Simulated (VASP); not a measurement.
# SnS in VASP: Born charges and dielectric tensor with LDA

Aim: the Born charges and dielectric tensor of SnS with LDA.

Program: VASP 6.6.1. These are calculated values, not measurements. Logs are shortened: lines on timing, memory, paths and dates and some standing lists are left out, and cuts for length are marked.

### Step 1. The slab as given

The cell holds a slab with vacuum, 4 atoms: a = 4.008 Å, b = 4.009 Å, c = 10.899 Å, α = 81.74°, β = 89.02°, γ = 90.00°.

### Step 2. Born charges and dielectric tensor, LDA

INCAR

```
SYSTEM = SnS
ALGO = Fast
EDIFF = 1E-8
ENCUT = 350
IBRION = 8
ISIF = 2
ISMEAR = 0
LASPH = .True.
LCHARG = .False.
LEPSILON = .True.
LREAL = .False.
LWAVE = .False.
NELM = 80
NSW = 1
PREC = Accurate
SIGMA = 0.02
```

KPOINTS

```
k-points
0
Gamma
  8 8 4
  0 0 0
```

POSCAR

```
SnS
1.0
    4.0075700000     -0.0004700000      0.0118600000
    0.0001500000      4.0087600000      0.0107600000
    0.1548600000      1.5361700000     10.7894600000
Sn S
2 2
Direct
    0.2554600000      0.3012000000      0.3668600000
    0.7445400000      0.6988000000      0.6331400000
    0.2453700000      0.2102700000      0.6022000000
    0.7546300000      0.7897300000      0.3978000000
```

Potentials or basis: VASP PAW LDA potentials, release 64 (Sn_d, S).

On the command line:

```bash
> cat potpaw_LDA.64/Sn_d/POTCAR potpaw_LDA.64/S/POTCAR > POTCAR
> mpirun -np 1 vasp_std > vasp.out
```

OUTCAR:

```text
SYSTEM = SnS
   EDIFF = 1E-8
   ENCUT = 350
   IBRION = 8
   ISIF = 2
   ISMEAR = 0
   LASPH = .True.
   LEPSILON = .True.
   LREAL = .False.
   NELM = 80
   NSW = 1
   PREC = Accurate

 ion  position               nearest neighbor table
   1  0.255  0.301  0.367-   3 2.54   4 2.85   4 2.85   4 2.85   4 2.86
   2  0.745  0.699  0.633-   4 2.54   3 2.85   3 2.85   3 2.85   3 2.86
   3  0.245  0.210  0.602-   1 2.54   2 2.85   2 2.85   2 2.85   2 2.86
   4  0.755  0.790  0.398-   2 2.54   1 2.85   1 2.85   1 2.85   1 2.86

  LATTYP: Found a triclinic cell.
 ALAT       =    11.0597472929
 B/A-ratio  =     0.3624652840
 C/A-ratio  =     0.3623579699
 COS(alpha) =     0.0000719160
 COS(beta)  =     0.0168989068
 COS(gamma) =     0.2209493579

  Lattice vectors:

 A1 = (   0.1547100000,  -2.4725900000,  10.7787000000)
 A2 = (  -0.0001500000,  -4.0087600000,  -0.0107600000)
 A3 = (   4.0075700000,  -0.0004700000,   0.0118600000)

Analysis of symmetry for initial positions (statically):
=====================================================================
 Subroutine PRICEL returns:
 Original cell was already a primitive cell.

 Routine SETGRP: Setting up the symmetry group for a
 triclinic supercell.

 Subroutine GETGRP returns: Found  2 space group operations
 (whereof  2 operations were pure point group operations)
 out of a pool of  2 trial point group operations.

The static configuration has the point symmetry S_2 .

Analysis of symmetry for dynamics (positions and initial velocities):
=====================================================================
 Subroutine PRICEL returns:
 Original cell was already a primitive cell.

 Routine SETGRP: Setting up the symmetry group for a
 triclinic supercell.

 Subroutine GETGRP returns: Found  2 space group operations
 (whereof  2 operations were pure point group operations)
 out of a pool of  2 trial point group operations.

The dynamic configuration has the point symmetry S_2 .

 Subroutine INISYM returns: Found  2 space group operations
 (whereof  2 operations are pure point group operations),
 and found     1 'primitive' translations

----------------------------------------------------------------------------------------

                                     Primitive cell

  volume of cell :     173.2632

  direct lattice vectors                    reciprocal lattice vectors
     4.007570000 -0.000470000  0.011860000     0.249538368  0.000000276 -0.003581638
     0.000150000  4.008760000  0.010760000     0.000134420  0.249549063 -0.035531954
     0.154860000  1.536170000 10.789460000    -0.000274432 -0.000248868  0.092722416

  length of vectors
     4.007587577  4.008774443 10.899369109     0.249564071  0.252066009  0.092723156

  position of ions in fractional coordinates (direct lattice)
     0.255460000  0.301200000  0.366860000
[... 850 lines left out ...]

[... ionic steps 4 to 9 ...]

--------------------------------------- Ionic step       10  -------------------------------------------

------------------------ aborting loop because EDIFF is reached ----------------------------------------

--------------------------------------- Ionic step       11  -------------------------------------------

------------------------ aborting loop because EDIFF is reached ----------------------------------------

--------------------------------------- Ionic step       12  -------------------------------------------

 Free energy of the ion-electron system (eV)
  ---------------------------------------------------
  ---------------------------------------------------
  free energy    TOTEN  =        -0.12450838 eV

  energy without entropy =       -0.12450838

------------------------ aborting loop because EDIFF is reached ----------------------------------------

 INTERNAL STRAIN TENSOR  FOR ION    3  DIRECTION 3   (eV/Angst):
 -----------------------------------------------------------------------------
     0.47858  0.00961  0.00993
     0.00963  0.47932  0.00670
     0.02657  0.00201-14.17798

 MACROSCOPIC STATIC DIELECTRIC TENSOR (including local field effects in DFT)
 ------------------------------------------------------
          11.871375    -0.000796     0.028369
          -0.000791    11.874534     0.025605
           0.028363     0.025608     2.021462
 ------------------------------------------------------

 PIEZOELECTRIC TENSOR (including local field effects)  for field in x, y, z        (e  Angst)
          XX          YY          ZZ          XY          YZ          ZX
  --------------------------------------------------------------------------------
  x     0.00000     0.00000     0.00000     0.00000     0.00000     0.00000
  y     0.00000     0.00000     0.00000     0.00000     0.00000     0.00000
  z     0.00000     0.00000     0.00000     0.00000     0.00000     0.00000

 PIEZOELECTRIC TENSOR (including local field effects)  for field in x, y, z        (C/m^2)
          XX          YY          ZZ          XY          YZ          ZX
  --------------------------------------------------------------------------------
  x     0.00000     0.00000     0.00000     0.00000     0.00000     0.00000
  y     0.00000     0.00000     0.00000     0.00000     0.00000     0.00000
  z     0.00000     0.00000     0.00000     0.00000     0.00000     0.00000

 BORN EFFECTIVE CHARGES (including local field effects) (in |e|, cummulative output)
 ---------------------------------------------------------------------------------
 ion    1
    1     4.97079     0.00050     0.01359
    2     0.00047     4.97503     0.01256
    3     0.01314     0.01190     0.41560
 ion    2
    1     4.97079     0.00050     0.01359
    2     0.00047     4.97503     0.01256
    3     0.01314     0.01190     0.41560
 ion    3
    1    -4.97079    -0.00050    -0.01359
    2    -0.00047    -4.97503    -0.01256
    3    -0.01314    -0.01190    -0.41560
 ion    4
    1    -4.97079    -0.00050    -0.01359
    2    -0.00047    -4.97503    -0.01256
    3    -0.01314    -0.01190    -0.41560

 INTERNAL STRAIN TENSOR FOR ION    4 for displacements in x,y,z  (eV/Angst):
          X           Y           Z          XY          YZ          ZX
  --------------------------------------------------------------------------------
  x     0.05716     0.03527     0.00835     0.03430     0.04873     3.25512
  y     0.02506     0.02756     0.01051     0.02907     3.33215    -0.05427
  z    -0.47858    -0.47932    14.17798    -0.00963    -0.00201    -0.00993

 SECOND DERIVATIVES (NOT SYMMETRIZED)
 ------------------------------------
               1X          1Y          1Z          2X          2Y          2Z          3X          3Y          3Z          4X          4Y          4Z
  1X    -0.330070   -0.021519    0.027116    0.408043    0.011236    0.002711   -0.328569    0.004513   -0.021000    0.250595    0.005770   -0.008827
  1Y    -0.020254   -0.226658    0.007192    0.009937    0.376001    0.009407    0.004473   -0.364388   -0.014498    0.005843    0.215044   -0.002102
  1Z     0.028511    0.010803   -7.742071    0.001611    0.006064   -0.546043   -0.015684   -0.005579    6.851300   -0.014439   -0.011287    1.436814
  2X     0.408043    0.011236    0.002711   -0.330070   -0.021519    0.027116    0.250595    0.005770   -0.008827   -0.328569    0.004513   -0.021000
  2Y     0.009937    0.376001    0.009407   -0.020254   -0.226658    0.007192    0.005843    0.215044   -0.002102    0.004473   -0.364388   -0.014498
  2Z     0.001611    0.006064   -0.546043    0.028511    0.010803   -7.742071   -0.014439   -0.011287    1.436814   -0.015684   -0.005579    6.851300
  3X    -0.338169    0.000029   -0.013796    0.238824    0.001318   -0.011212   -1.850031   -0.001944    0.012257    1.949376    0.000597    0.012751
  3Y    -0.000200   -0.337411   -0.010830    0.001220    0.238407   -0.011431   -0.001296   -1.857281    0.013175    0.000275    1.956284    0.009086
  3Z    -0.017524   -0.017799    6.869575   -0.007000   -0.004206    1.454816    0.010603    0.008515   -7.073967    0.013921    0.013490   -1.250425
  4X     0.238824    0.001318   -0.011212   -0.338169    0.000029   -0.013796    1.949376    0.000597    0.012751   -1.850031   -0.001944    0.012257
  4Y     0.001220    0.238407   -0.011431   -0.000200   -0.337411   -0.010830    0.000275    1.956284    0.009086   -0.001296   -1.857281    0.013175
  4Z    -0.007000   -0.004206    1.454816   -0.017524   -0.017799    6.869575    0.013921    0.013490   -1.250425    0.010603    0.008515   -7.073967

 Eigenvectors and eigenvalues of the dynamical matrix
 ----------------------------------------------------

   1 f  =    8.972828 THz    56.377938 2PiTHz  299.301310 cm-1    37.108616 meV
             X         Y         Z           dx          dy          dz
      1.080631  1.770878  3.964492     0.001079    0.000724   -0.325530
      3.081949  3.773582  6.847588     0.001079    0.000724   -0.325530
      1.076626  1.767888  6.502585    -0.001891   -0.001610    0.627712
      3.085954  3.776572  4.309495    -0.001891   -0.001610    0.627712
[... 71 lines left out ...]
  12 f/i=    1.038337 THz     6.524063 2PiTHz   34.635189 cm-1     4.294214 meV
             X         Y         Z           dx          dy          dz
      1.080631  1.770878  3.964492     0.067485   -0.377354    0.006346
      3.081949  3.773582  6.847588     0.067485   -0.377354    0.006346
      1.076626  1.767888  6.502585    -0.116745    0.582544    0.004752
      3.085954  3.776572  4.309495    -0.116745    0.582544    0.004752

--------------------------------------------------------------------------------------------------------

 MACROSCOPIC STATIC DIELECTRIC TENSOR IONIC CONTRIBUTION
 ------------------------------------------------------
           7.703808   -55.316959    -0.134753
         -55.316959   397.201807     0.965736
          -0.134753     0.965736     0.045767
 ------------------------------------------------------

 ELASTIC MODULI CONTR FROM IONIC RELAXATION (kBar)
 Direction    XX          YY          ZZ          XY          YZ          ZX
 --------------------------------------------------------------------------------
 XX        -229.9653   -229.2748   -118.0988      1.7481      6.9915     -1.7419
 YY        -229.2748   -229.3102   -118.3518      1.5199      6.9613      1.9955
 ZZ        -118.0988   -118.3518   -724.1930      1.2486      5.5958      2.8987
 XY           1.7481      1.5199      1.2486     -0.1300      0.3625      0.2965
 YZ           6.9915      6.9613      5.5958      0.3625    -76.4910      5.9645
 ZX          -1.7419      1.9955      2.8987      0.2965      5.9645    -69.0684
 --------------------------------------------------------------------------------

 PIEZOELECTRIC TENSOR IONIC CONTR  for field in x, y, z        (C/m^2)
          XX          YY          ZZ          XY          YZ          ZX
  --------------------------------------------------------------------------------
  x    -0.00000    -0.00000    -0.00000     0.00000    -0.00000     0.00000
  y     0.00000     0.00000     0.00000    -0.00000     0.00000    -0.00000
  z     0.00000     0.00000     0.00000    -0.00000     0.00000     0.00000
```

Wall time 35 min (1 thread of Intel Xeon 6975P-C (Granite Rapids), shared host); peak memory 0.88 GiB.

What came out:

```yaml
Band_gap_on_the_k_mesh: 1.09 eV, indirect (least direct gap 1.23 eV)
Electronic_dielectric_tensor_diagonal: 11.87, 11.87, 2.02
Born_charges_mean_of_the_diagonal: Sn +3.45; S -3.45 e
Highest_phonon_frequency_at_Γ_LO-TO_splitting_left_out: 299 cm⁻¹
Most_unstable_mode: 35i cm⁻¹
```

Levels at points of the mesh, in eV from the valence-band top:
| k point | band 16 | band 17 | band 18 | band 19 | band 20 | band 21 | band 22 | band 23 | band 24 |
| --- | --- | --- | --- | --- | --- | --- | --- | --- | --- |
| (0.00, 0.00, 0.00) | -3.58 | -3.58 | -2.08 | -2.08 | -0.14 | 1.24 | 3.33 | 3.62 | 4.79 |
| (0.50, 0.00, 0.00) | -2.72 | -1.98 | -1.98 | -0.48 | -0.47 | 1.73 | 1.73 | 2.39 | 2.39 |
| (0.00, 0.50, 0.00) | -2.72 | -1.98 | -1.97 | -0.48 | -0.47 | 1.73 | 1.74 | 2.39 | 2.39 |
| (0.50, 0.50, 0.00) | -5.56 | -3.76 | -3.76 | -1.92 | -1.92 | 3.87 | 3.87 | 4.27 | 4.27 |
| (0.00, 0.00, 0.50) | -3.58 | -3.58 | -2.08 | -2.08 | -0.14 | 1.09 | 3.62 | 4.22 | 4.79 |
| (0.50, 0.00, 0.50) | -2.72 | -1.98 | -1.98 | -0.48 | -0.48 | 1.73 | 1.74 | 2.39 | 2.39 |
| (0.00, 0.50, 0.50) | -2.72 | -1.98 | -1.97 | -0.48 | -0.47 | 1.74 | 1.74 | 2.39 | 2.39 |
| (0.50, 0.50, 0.50) | -5.56 | -3.76 | -3.76 | -1.92 | -1.92 | 3.85 | 3.86 | 4.29 | 4.29 |

Phonon frequencies in cm⁻¹ (negative: imaginary):
| q point | frequencies |
| --- | --- |
| (0.000, 0.000, 0.000) | -35 -32 0 2 3 34 39 63 180 180 249 299 |

Electronic dielectric tensor:
```
11.87  0.00  0.03
 0.00 11.87  0.03
 0.03  0.03  2.02
```

Born effective charge tensors (e):
atom 1, Sn
```
4.97 0.00 0.01
0.00 4.98 0.01
0.01 0.01 0.42
```
atom 2, Sn
```
4.97 0.00 0.01
0.00 4.98 0.01
0.01 0.01 0.42
```
atom 3, S
```
-4.97  0.00 -0.01
 0.00 -4.98 -0.01
-0.01 -0.01 -0.42
```
atom 4, S
```
-4.97  0.00 -0.01
 0.00 -4.98 -0.01
-0.01 -0.01 -0.42
```

Caveat: some modes are imaginary; spin-orbit coupling is left out, which moves the levels of the heavy elements.
